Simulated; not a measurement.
**Notes on CsTiBr$_{3}$**

```
CELL_PARAMETERS angstrom
3.85875 6.68355 0.00000
-3.85875 6.68355 0.00000
0.00000 0.00000 6.40807
ATOMIC_POSITIONS crystal
Br 0.16300 0.16300 0.25000
Br 0.83700 0.32600 0.75000
Br 0.67400 0.16300 0.25000
Br 0.83700 0.83700 0.75000
Br 0.16300 0.67400 0.25000
Br 0.32600 0.83700 0.75000
Ti 0.00000 0.00000 0.00000
Ti 0.00000 0.00000 0.50000
Cs 0.33330 0.33340 0.75000
Cs 0.66660 0.66670 0.25000
```

Method: PBE, no spin polarisation; PAW, plane waves to 420 eV, 5×5×5 Γ-centred mesh, fermi-dirac occupations (width 0.1 eV), atoms fixed.

(1) Which atom feels the largest force, and which way?

(2) What does the stress say?

(3) What is the formation energy?

(4) Describe some of the short contacts.

(5) What happens at the Fermi level?

Origin: a database entry at a rescaled volume. Caveats: many states at the Fermi level without spin polarisation, so a magnetic state may lie lower.

## Answers

(1) The largest is on Br3 (and as large on other atoms): 0.21 eV/Å, components (0.18, 0.10, 0.00). It makes 36° with the line to a nearest neighbour, Ti7 at 2.70 Å, pointing towards it.

(2) The pressure is -0.9 GPa (compression positive), so with the atoms held at these fractions the cell would first shrink. The principal stresses -2.5, -0.1, -0.1 GPa differ, so its shape would change too.

(3) -1.33 eV an atom against the elements' usual phases (free molecules for gases, crystals otherwise, with no correction for O₂ or N₂), so it is bound against them; other compounds may still compete. Relaxing would lower it.

(4) Br–Ti at 2.70 Å: least valence density 0.24 e/Å³ and ELF 0.09 there. Cs–Br at 3.86 Å: least valence density 0.04 e/Å³ and ELF 0.03 there. These are pseudo-fields; inside the PAW spheres they differ from the all-electron ones.

(5) It is a metal, with about 14 states/eV a cell as the mean within 0.25 eV of the Fermi level, mostly Ti d (90 %).

Run time: the run behind this (10 atoms in its input) needed 1.7 min of wall time on one thread (processor not recorded). The program was a development build.
